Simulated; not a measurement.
# A run on Ni₃Sn that went wrong

The input below was meant for crystalline Ni₃Sn, with PBE, plane waves and PAW.

```yaml
crystal:
  lattice:
    - [4.22470335, 0.0, 0.0]
    - [0.0, 5.27822197, 0.0]
    - [0.0, 0.0, 4.4973683]
  atoms:
    - { symbol: Ni, position: [0.5, 0.74814595, 0.83104506] }
    - { symbol: Ni, position: [0.5, 0.25185405, 0.83104506] }
    - { symbol: Ni, position: [0.0, 0.75185405, 0.16895494] }
    - { symbol: Ni, position: [0.0, 0.24814595, 0.16895494] }
    - { symbol: Ni, position: [0.0, 0.5, 0.69570259] }
    - { symbol: Ni, position: [0.5, 0.0, 0.30429741] }
    - { symbol: Sn, position: [0.5, 0.5, 0.32969023] }
    - { symbol: Sn, position: [0.0, 0.0, 0.67030977] }
basis:
  ecutwfc: 420
kpoints:
  mp_grid: { grid: [1, 1, 1] }
hamiltonian:
  xc: pbe
scf:
  occupations: { method: gaussian, width: 0.1 }
output:
  forces: true
  stress: true
  eigenvalues: true
```

Command:

```bash
dft run input.yaml --threads 2 --pin off --max-ram 5120MiB --backend cpu --events-out ev --progress --plain --runs-dir out
```

Output, shortened (HF is the Harris–Foulkes energy, dr2 the density residual in eV):

```text
Pseudopotential: Ni, paw, valence charge 18, recommended cutoff 420 eV (normal)
Pseudopotential: Sn, paw, valence charge 14, recommended cutoff 420 eV (normal)
Crystal: 8 atoms, lattice volume = 100.286 Å³
Basis set: ecut = 420 eV, 1981 PW (Γ), exchange–correlation on 60×72×64 points (8 copies of the dense FFT grid, shifted against one another)
Bands: 82, of which v1, the nominal top of the filled ones, is band 68 counted from 1 (67 counted from 0)
Symmetry: 8 space group operations
Space group: Pmmn (ITA 59), of the structure as read, at distance tolerance 4.6e-5 Å
k-points: 1
Initial density: superposition of atomic densities, corrected by the library's trained network
SCF iter   1: HF=-47084.535453 eV  Δρ=5.44e-2  dr2=1.58e0
SCF iter   2: HF=-47084.305110 eV  Δρ=2.53e-2  dr2=3.44e-1
SCF iter   3: HF=-47084.220939 eV  Δρ=5.99e-3  dr2=1.16e-2
SCF iter   4: HF=-47084.220400 eV  Δρ=1.80e-3  dr2=3.23e-3
automatic band count: iteration 4 solves 79 bands in place of 82: the levels show a gap, and the empty bands left out lie too high to hold charge; the band table lists the bands solved (type scf.n_extra_bands for more)
   ...
SCF iter   8: HF=-47084.219798 eV  Δρ=2.46e-5  dr2=2.20e-7
SCF iter   9: HF=-47084.219798 eV  Δρ=1.35e-5  dr2=1.38e-7
SCF iter  10: F=-47084.219798 eV  HF=-47084.219798 eV  Δρ=5.64e-6  dr2=2.25e-8
SCF 1 converged in 10 iterations: F = -47084.219798 eV  dr2 = 2.25e-8
SCF converged after 10 iterations
Free energy (F): -47084.219798 eV
E sigma→0 (E₀):  -47084.200770 eV
Entropy (-TS):   -0.038056 eV (-4.757 meV/atom)
Fermi energy:    18.210875 eV
--- Forces (eV/Å), atoms counted from 1 ---
  atom   1  Ni    -0.00000000     0.19848692    -0.17887776
  atom   2  Ni     0.00000000    -0.19848692    -0.17887776
  atom   3  Ni     0.00000000    -0.19848692     0.17887776
  atom   4  Ni     0.00000000     0.19848692     0.17887776
  atom   5  Ni     0.00000000    -0.00000000     0.42777899
  atom   6  Ni     0.00000000    -0.00000000    -0.42777899
  atom   7  Sn     0.00000000     0.00000000    -0.17190739
  atom   8  Sn     0.00000000     0.00000000     0.17190739
--- Stress (GPa, compression-positive) ---
       14.942546       0.000000       0.000000
        0.000000       3.269156       0.000000
        0.000000       0.000000       9.038910
  P = ⅓ Tr σ = 9.0835 GPa (90.835 kbar)
```

**Question.** The run finished without an error. What is wrong all the same?

**Answer.** The fault is one k-point for a metal. One point can't sample a Fermi surface. The cure is a converged mesh.

Fix:

```diff
 kpoints:
-  mp_grid: { grid: [1, 1, 1] }
+  mp_grid: { grid: [8, 8, 8] }
```

The mended run converges, with no gap, a pressure of 6.73 GPa. The faulty run's energy lay 475 meV per atom higher.

The mended run took 43 s on 2 threads of Intel(R) Xeon(R) Processor @ 2.70GHz (shared host), peak memory 0.95 GiB.